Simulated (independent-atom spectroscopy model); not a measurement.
NaCrO₂: ion backscattering

Material: NaCrO₂, density 4.365 g/cm³ (from a DFT-relaxed cell). Simulated ion backscattering from a thin film (Rutherford cross sections with L'Ecuyer screening, mean atomic weights, no energy loss or resonances); ideal resolution, and atoms about as light as the ion give no peak.

Conditions: 2 MeV ⁴He ions, scattering angle 150°.

| energy (keV) | assignment | relative intensity | kinematic factor | cross section (b/sr) |
| --- | --- | --- | --- | --- |
| 770 | O | 20.1 | 0.3848 | 0.0850 |
| 1037 | Na | 20.2 | 0.5185 | 0.170 |
| 1500 | Cr | 100.0 | 0.7498 | 0.846 |
